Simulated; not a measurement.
The following input was run with an electronic-structure code.

```yaml
crystal:
  lattice:
    - [0.0, 4.5659218941, 4.5659218941]
    - [4.5659218941, 0.0, 4.5659218941]
    - [4.5659218941, 4.5659218941, 0.0]
  atoms:
    - { symbol: Hf, position: [0.625, 0.625, 0.125] }
    - { symbol: Hf, position: [0.625, 0.625, 0.625] }
    - { symbol: Hf, position: [0.25, 0.25, 0.25] }
    - { symbol: Hf, position: [0.625, 0.125, 0.625] }
    - { symbol: Hf, position: [0.0, 0.0, 0.0] }
    - { symbol: Hf, position: [0.125, 0.625, 0.625] }
    - { symbol: "N", position: [0.867259041, 0.867259041, 0.398222877] }
    - { symbol: "N", position: [0.867259041, 0.398222877, 0.867259041] }
    - { symbol: "N", position: [0.398222877, 0.867259041, 0.867259041] }
    - { symbol: "N", position: [0.867259041, 0.867259041, 0.867259041] }
    - { symbol: "N", position: [0.382740959, 0.382740959, 0.382740959] }
    - { symbol: "N", position: [0.851777123, 0.382740959, 0.382740959] }
    - { symbol: "N", position: [0.382740959, 0.382740959, 0.851777123] }
    - { symbol: "N", position: [0.382740959, 0.851777123, 0.382740959] }
basis:
  ecutwfc: 500
kpoints:
  mp_grid: { grid: [6, 6, 6] }
hamiltonian:
  xc: r2scan
scf:
  occupations: { method: gaussian, width: 0.02 }
output:
  forces: true
  stress: true
  eigenvalues: true
relax:
  adjacent_minimum: "off"
  f_tol: 0.01
  max_steps: 30
```

Command:
```bash
dft run input.yaml --threads 4 --pin off --max-ram 10240MiB --backend cpu --events-out ev --progress --plain --runs-dir out
```

These are results of DFT r2SCAN, scalar-relativistic, plane waves, PAW, not measurements.

Abridged output (iterations and final results):

```
SCF iter   1: F=—  HF=-97502.657679 eV  |F-HF|=—  |Δ(HF+E_count)|=         —  Δρ=1.29e-2  dr2=3.30e-1  dr2_τ=1.12e0  ethr=1.77e-3  ⟨swp⟩=5.5  Hψ=5633  notcnv=0  defer=41
SCF iter   2: F=—  HF=-97502.754880 eV  |F-HF|=—  |Δ(HF+E_count)|=   9.72e-2  Δρ=6.21e-3  dr2=6.30e-2  dr2_τ=8.85e-3  ethr=1.69e-4  ⟨swp⟩=2.0  Hψ=3835  notcnv=0  defer=229
SCF iter   3: F=—  HF=-97502.753713 eV  |F-HF|=—  |Δ(HF+E_count)|=   1.17e-3  Δρ=3.72e-3  dr2=1.38e-2  dr2_τ=1.84e-3  ethr=3.21e-5  ⟨swp⟩=2.0  Hψ=2806  notcnv=0  defer=229
SCF iter   4: F=—  HF=-97502.754341 eV  |F-HF|=—  |Δ(HF+E_count)|=   6.27e-4  Δρ=1.13e-3  dr2=1.92e-3  dr2_τ=3.63e-4  ethr=7.05e-6  ⟨swp⟩=2.0  Hψ=2804  notcnv=0  defer=229
SCF iter   5: F=—  HF=-97502.754244 eV  |F-HF|=—  |Δ(HF+E_count)|=   9.66e-5  Δρ=2.61e-4  dr2=9.56e-5  dr2_τ=9.67e-6  ethr=9.79e-7  ⟨swp⟩=2.0  Hψ=2843  notcnv=0  defer=229
SCF iter   6: F=—  HF=-97502.754299 eV  |F-HF|=—  |Δ(HF+E_count)|=   5.49e-5  Δρ=5.36e-5  dr2=4.67e-6  dr2_τ=4.56e-7  ethr=4.88e-8  ⟨swp⟩=2.0  Hψ=2869  notcnv=0  defer=229
SCF iter   7: F=-97502.754301 eV  HF=-97502.754301 eV  |F-HF|=7.33e-7  |Δ(HF+E_count)|=   2.32e-6  Δρ=2.00e-5  dr2=6.91e-7  dr2_τ=6.35e-8  ethr=1.28e-9  ⟨swp⟩=9.4  Hψ=8648  notcnv=0
SCF 1 converged in 7 iterations: F = -97502.754301 eV  dr2 = 6.91e-7
relax step   1: F+E_penalty+E_count = -97502.75430060 eV  Δ(F+E_penalty+E_count) = +0.000e0 eV  max|allowed force component| = 2.704e-2 eV/Å  Δτ_max = 0.0000 Å  (7 SCF iters, dr2 threshold 2.50e-6 eV, accepted)
Initial density: handed on by an earlier stage of this run
Initial wavefunctions: those handed on with the density
SCF iter   1: F=—  HF=-97502.754816 eV  |F-HF|=—  |Δ(HF+E_count)|=         —  Δρ=2.09e-4  dr2=3.40e-4  dr2_τ=7.53e-4  ethr=1.74e-7  ⟨swp⟩=1.9  Hψ=4617  notcnv=0  defer=197
SCF iter   2: F=—  HF=-97502.754763 eV  |F-HF|=—  |Δ(HF+E_count)|=   5.29e-5  Δρ=8.11e-5  dr2=3.57e-5  dr2_τ=3.38e-6  ethr=1.73e-7  ⟨swp⟩=2.0  Hψ=2040  notcnv=0  defer=197
SCF iter   3: F=—  HF=-97502.754539 eV  |F-HF|=—  |Δ(HF+E_count)|=   2.25e-4  Δρ=3.10e-5  dr2=2.58e-6  dr2_τ=3.29e-7  ethr=1.82e-8  ⟨swp⟩=2.0  Hψ=2771  notcnv=0  defer=197
SCF iter   4: F=—  HF=-97502.754536 eV  |F-HF|=—  |Δ(HF+E_count)|=   2.37e-6  Δρ=1.36e-5  dr2=2.17e-7  dr2_τ=1.98e-8  ethr=1.32e-9  ⟨swp⟩=2.1  Hψ=3229  notcnv=0  defer=197
SCF iter   5: F=-97502.754537 eV  HF=-97502.754537 eV  |F-HF|=2.66e-8  |Δ(HF+E_count)|=   1.28e-7  Δρ=4.14e-6  dr2=3.52e-8  dr2_τ=2.54e-9  ethr=5.10e-11  ⟨swp⟩=8.8  Hψ=8110  notcnv=0
SCF 2 converged in 5 iterations: F = -97502.754537 eV  dr2 = 3.52e-8
relax step   2: F+E_penalty+E_count = -97502.75453655 eV  Δ(F+E_penalty+E_count) = -2.360e-4 eV  max|allowed force component| = 1.056e-2 eV/Å  Δτ_max = 0.0020 Å  (5 SCF iters, accepted)
SCF iter   1: F=—  HF=-97502.754807 eV  |F-HF|=—  |Δ(HF+E_count)|=         —  Δρ=6.12e-5  dr2=2.91e-5  dr2_τ=5.96e-5  ethr=1.37e-7  ⟨swp⟩=2.0  Hψ=3488  notcnv=0
SCF iter   2: F=—  HF=-97502.754579 eV  |F-HF|=—  |Δ(HF+E_count)|=   2.29e-4  Δρ=2.20e-5  dr2=2.82e-6  dr2_τ=3.07e-7  ethr=1.49e-8  ⟨swp⟩=2.1  Hψ=2449  notcnv=0
SCF iter   3: F=—  HF=-97502.754578 eV  |F-HF|=—  |Δ(HF+E_count)|=   3.43e-7  Δρ=8.85e-6  dr2=2.30e-7  dr2_τ=2.69e-8  ethr=1.44e-9  ⟨swp⟩=2.0  Hψ=2719  notcnv=0
SCF iter   4: F=-97502.754578 eV  HF=-97502.754578 eV  |F-HF|=3.36e-9  |Δ(HF+E_count)|=   1.72e-7  Δρ=3.42e-6  dr2=1.36e-8  dr2_τ=1.36e-9  ethr=5.10e-11  ⟨swp⟩=7.9  Hψ=8016  notcnv=0
SCF 3 converged in 4 iterations: F = -97502.754578 eV  dr2 = 1.36e-8
relax step   3: F+E_penalty+E_count = -97502.75457815 eV  Δ(F+E_penalty+E_count) = -4.160e-5 eV  max|allowed force component| = 6.980e-5 eV/Å  Δτ_max = 0.0006 Å  (4 SCF iters, accepted)
SCF iter   1: F=—  HF=-97502.754578 eV  |F-HF|=—  |Δ(HF+E_count)|=         —  Δρ=3.42e-6  dr2=1.36e-8  dr2_τ=1.36e-9  ethr=7.00e-12  ⟨swp⟩=1.0  Hψ=5257  notcnv=0
SCF iter   2: F=-97502.754578 eV  HF=-97502.754578 eV  |F-HF|=1.85e-9  |Δ(HF+E_count)|=   5.40e-9  Δρ=2.06e-6  dr2=5.03e-9  dr2_τ=4.54e-10  ethr=6.96e-12  ⟨swp⟩=4.0  Hψ=5781  notcnv=0
SCF 4 converged in 2 iterations: F = -97502.754578 eV  dr2 = 5.03e-9
SCF converged after 2 iterations
Free energy (F): -97502.754578 eV
Harris-Foulkes:  -97502.754578 eV  (|F-HF|=1.85e-9)
Internal energy: -97502.754578 eV  (E = F + TS)
E sigma→0 (E₀):  -97502.754578 eV
Fermi energy:    15.924913 eV
--- Per-component energies (eV) ---
  E_band       = -145.407340
  E_kinetic    = 3571.805315
  E_local      = -35128.086848  (includes V_loc(G=0)·N_el)
  E_nonlocal   = -7126.024149
  E_hartree    = 16235.790837
  E_xc         = -2178.703621
  E_vxc        = -2436.294516  (∫ρ·V_xc dr)
  E_paw        = -42740.800280  (= ΣΔE_a)
  E_vpaw       = 8376.845094  (= ΣTr[D̂ρ^β])
  E_aug_tail   = 0.000142  (compensation charges beyond the density's cutoff)
  E_vtau       = 124.766336  (kinetic-family band-sum trace: ∫τ·v_τ [+ j·A + Jᵃ·Aᵃ] dr)
  E_ewald      = -30138.428587
  E_core_change = 1.692614  (= ΣΔE_core)
  E_smearing   =  0.000000  (= −TS)
--- Forces (eV/Å), atoms counted from 1 ---
  atom   1  Hf     0.00000000     0.00000000     0.00000000
  atom   2  Hf     0.00000000     0.00000000     0.00000000
  atom   3  Hf     0.00000000     0.00000000     0.00000000
  atom   4  Hf     0.00000000     0.00000000     0.00000000
  atom   5  Hf     0.00000000     0.00000000     0.00000000
  atom   6  Hf     0.00000000     0.00000000     0.00000000
  atom   7  N      0.00007855     0.00007855    -0.00007855
  atom   8  N      0.00007855    -0.00007855     0.00007855
  atom   9  N     -0.00007855     0.00007855     0.00007855
  atom  10  N     -0.00007855    -0.00007855    -0.00007855
  atom  11  N      0.00007855     0.00007855     0.00007855
  atom  12  N      0.00007855    -0.00007855    -0.00007855
  atom  13  N     -0.00007855    -0.00007855     0.00007855
  atom  14  N     -0.00007855     0.00007855    -0.00007855
--- Stress (GPa, compression-positive) ---
       -6.417109       0.000000       0.000000
        0.000000      -6.417109       0.000000
        0.000000       0.000000      -6.417109
  P = ⅓ Tr σ = -6.4171 GPa (-64.171 kbar)
--- Band table (eV; the first three rows and the last of 16) ---
  k-point 0: bands = ["-47.5956", "-47.5941", "-47.4597", "-47.4234", "-47.4234", "-47.4234", "-16.0448", "-15.7810", "-15.7810", "-15.7810", "-15.6801", "-15.6801", "-15.6801", "-15.5957", "-15.5957", "-15.5957", "-15.5343", "-15.5343", "-15.3234", "-15.3234", "-15.3234", "-15.2729", "-15.2729", "-15.2729", "0.1594", "1.4605", "1.4605", "1.4605", "2.0860", "2.1905", "2.1905", "2.1905", "4.0020", "4.0020", "4.0020", "4.0062", "4.0062", "4.0062", "4.0080", "4.0080", "4.0080", "4.0088", "4.0153", "4.0153", "4.0153", "4.0532", "4.1656", "4.1807", "4.1807", "4.1821", "4.1821", "4.1821", "4.1911", "4.1911", "4.1911", "4.1917", "4.1917", "4.1917", "4.2025", "4.2025", "4.2025", "4.2213", "4.2213",  ...
  k-point 1: bands = ["-47.5955", "-47.5941", "-47.4579", "-47.4252", "-47.4234", "-47.4234", "-16.0172", "-15.7710", "-15.7699", "-15.7699", "-15.6830", "-15.6830", "-15.6698", "-15.6051", "-15.5931", "-15.5931", "-15.5250", "-15.5250", "-15.3401", "-15.3401", "-15.3233", "-15.3171", "-15.2777", "-15.2777", "0.2772", "1.4263", "1.4991", "1.4991", "2.0020", "2.1562", "2.1562", "2.1734", "4.0021", "4.0023", "4.0023", "4.0052", "4.0065", "4.0065", "4.0077", "4.0077", "4.0079", "4.0104", "4.0145", "4.0145", "4.0155", "4.0527", "4.1671", "4.1811", "4.1811", "4.1820", "4.1845", "4.1845", "4.1913", "4.1913", "4.1916", "4.1938", "4.1938", "4.1938", "4.2026", "4.2026", "4.2032", "4.2204", "4.2223",  ...
  k-point 2: bands = ["-47.5953", "-47.5943", "-47.4536", "-47.4296", "-47.4234", "-47.4234", "-15.9596", "-15.7505", "-15.7505", "-15.7269", "-15.6828", "-15.6828", "-15.6580", "-15.6148", "-15.5868", "-15.5868", "-15.4985", "-15.4985", "-15.4322", "-15.3891", "-15.3891", "-15.3233", "-15.2836", "-15.2836", "0.5909", "1.3606", "1.5926", "1.5926", "1.6742", "2.0710", "2.0710", "2.2171", "4.0023", "4.0031", "4.0031", "4.0039", "4.0061", "4.0061", "4.0078", "4.0082", "4.0082", "4.0117", "4.0125", "4.0125", "4.0179", "4.0506", "4.1703", "4.1813", "4.1813", "4.1814", "4.1914", "4.1914", "4.1916", "4.1918", "4.1918", "4.1970", "4.1970", "4.1993", "4.2027", "4.2027", "4.2107", "4.2153", "4.2213",  ...
  k-point 15: bands = ["-47.5948", "-47.5948", "-47.4417", "-47.4417", "-47.4234", "-47.4234", "-15.7844", "-15.7844", "-15.7152", "-15.7152", "-15.6928", "-15.6928", "-15.6463", "-15.6463", "-15.5609", "-15.5609", "-15.4892", "-15.4892", "-15.4596", "-15.4596", "-15.3929", "-15.3929", "-15.3174", "-15.3174", "1.2311", "1.2311", "1.5236", "1.5236", "1.8324", "1.8324", "1.9896", "1.9896", "4.0033", "4.0033", "4.0043", "4.0043", "4.0054", "4.0054", "4.0070", "4.0070", "4.0096", "4.0096", "4.0132", "4.0132", "4.0307", "4.0307", "4.1794", "4.1794", "4.1810", "4.1810", "4.1919", "4.1919", "4.1958", "4.1958", "4.2023", "4.2023", "4.2028", "4.2028", "4.2048", "4.2048", "4.2115", "4.2115", "4.2164", ...
--- Relaxed structure (3 steps of the walk, 3 accepted, 0 SCFs on fresh bases) ---
  F+E_penalty+E_count = -97502.75457815 eV   max|allowed force component| = 6.980e-5 eV/Å
  atoms:
    - { symbol: Hf, position: [0.62500000, 0.62500000, 0.125] }
    - { symbol: Hf, position: [0.62500000, 0.62500000, 0.62500000] }
    - { symbol: Hf, position: [0.25, 0.25, 0.25] }
    - { symbol: Hf, position: [0.62500000, 0.125, 0.62500000] }
    - { symbol: Hf, position: [0.0, 0.0, 0.0] }
    - { symbol: Hf, position: [0.125, 0.62500000, 0.62500000] }
    - { symbol: N, position: [0.86716619, 0.86716619, 0.39850140] }
    - { symbol: N, position: [0.86716619, 0.39850140, 0.86716619] }
    - { symbol: N, position: [0.39850140, 0.86716619, 0.86716619] }
    - { symbol: N, position: [0.86716619, 0.86716619, 0.86716619] }
    - { symbol: N, position: [0.38283380, 0.38283380, 0.38283380] }
    - { symbol: N, position: [0.85149859, 0.38283380, 0.38283380] }
    - { symbol: N, position: [0.38283380, 0.38283380, 0.85149859] }
    - { symbol: N, position: [0.38283380, 0.85149859, 0.38283380] }
```

The relaxation met its thresholds.

Time: 26 s on 4 threads of Oxide Virtual Turin-like Processor (Zen 5) (shared host), peak memory 1.5 GiB.

Spin–orbit coupling is left out, which can shift energies with elements as heavy as these.